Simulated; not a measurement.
# GdB$_{6}$: relaxation

Input:

```yaml
crystal:
  lattice:
    - [4.14739419, 0.0, 0.0]
    - [0.0, 4.14739419, 0.0]
    - [0.0, 0.0, 4.14739419]
  atoms:
    - { symbol: Gd, position: [0.0, 0.0, 0.0] }
    - { symbol: B, position: [0.207, 0.5, 0.5] }
    - { symbol: B, position: [0.5, 0.207, 0.5] }
    - { symbol: B, position: [0.793, 0.5, 0.5] }
    - { symbol: B, position: [0.5, 0.793, 0.5] }
    - { symbol: B, position: [0.5, 0.5, 0.207] }
    - { symbol: B, position: [0.5, 0.5, 0.793] }
  symmetry: { detect: false, time_reversal: true }
kpoints:
  mp_grid: { grid: [6, 6, 6], shift: [0, 0, 0] }
magnetization:
  spin_polarized: true
scf:
  occupations: { method: fermi_dirac }
  lower_state_search: "off"
hamiltonian:
  pseudopotentials: { kind: paw }
  xc: pbe
  hubbard:
    projectors: all-electron-ortho-atomic
    sites: [{ species: Gd, l: f, u_eff: 5.19 }]
basis:
  ecutwfc: 420
  fft_grid_basis: typed
relax:
  max_steps: 80
  f_tol: 0.03
output:
  forces: true
  stress: true
  eigenvalues: true
  bader: true
  populations: true
  elf: true
  write_potential: true
  volumetric_format: npy
  dos:
    e_range: [-12, 8]
    de: 0.05
    projected: { site_lists: { B: [B], Gd: [Gd] } }
checkpoint:
  read: saved_state
```

Launch command:

```bash
dft run input.yaml --threads 2 --pin off --max-ram 4096MiB --backend cpu --events-out ev --progress --plain --runs-dir out
```

Origin of the cell: a database entry, scaled a little.

The smearing width isn't typed, so it takes its default of 0.1 eV.

The saved state is a converged single point of the same cell, with its larger moments on Gd1 up.

The program first moved the atoms by about 0.01 Å at random, to leave a saddle point that the symmetry would hold.

Steps:

| step | ΔF (meV/atom) | max force component (eV/Å) | SCF iterations | step was |
| --- | --- | --- | --- | --- |
| 1 | 0.0 | 2.271 | 7 | accepted |
| 2 | -20.4 | 1.259 | 5 | accepted |
| 3 | -29.4 | 0.013 | 5 | accepted |
| 4 | -29.4 | 0.014 | 4 | accepted |

The starting structure.

Space group Pm-3m (No. 221); the run's cell has a = 4.147 Å, b = 4.147 Å, c = 4.147 Å, α = 90.00°, β = 90.00°, γ = 90.00°. Shortest distances: B–B 1.72 Å, B–Gd 3.06 Å.

After:

Space group Amm2 (No. 38); the run's cell has a = 4.147 Å, b = 4.147 Å, c = 4.147 Å, α = 90.00°, β = 90.00°, γ = 90.00°. Shortest distances: B–B 1.65 Å, B–Gd 3.04 Å.

```xyz
7
Lattice="4.1474 0.0000 0.0000 0.0000 4.1474 0.0000 0.0000 0.0000 4.1474" Properties=species:S:1:pos:R:3 pbc="T T T"
Gd   -0.0018    0.0088    0.0056
B     0.8269    2.0767    2.0754
B     2.0735    0.8303    2.0754
B     3.3200    2.0773    2.0750
B     2.0736    3.3235    2.0749
B     2.0731    2.0768    0.8282
B     2.0731    2.0768    3.3214
```

| Property | Result |
| --- | --- |
| Free energy lowered by | 29.4 meV/atom |
| Final pressure | -4.51 GPa |
| Relaxation steps listed | 4 |
| Gap on the mesh | none (metal) |
| Site moments at the end (small spheres, which read low) | Gd1 +7.0 μB |
| Total moment | 7.08 μB |

Caveats: no spin-orbit coupling, though heavy elements are present; the SCF threshold is looser than advised for a stress; the database entry stands far from equilibrium and may be faulty; the displaced walk ended near the symmetry of the start; the magnetic state was chosen at the start cell and may not be the lowest after relaxing; the program displaced the start to leave a saddle point.

The run took 5.6 min on 2 threads of Arm Neoverse N1, with other jobs on the host, peak memory 0.75 GiB, from a saved density.
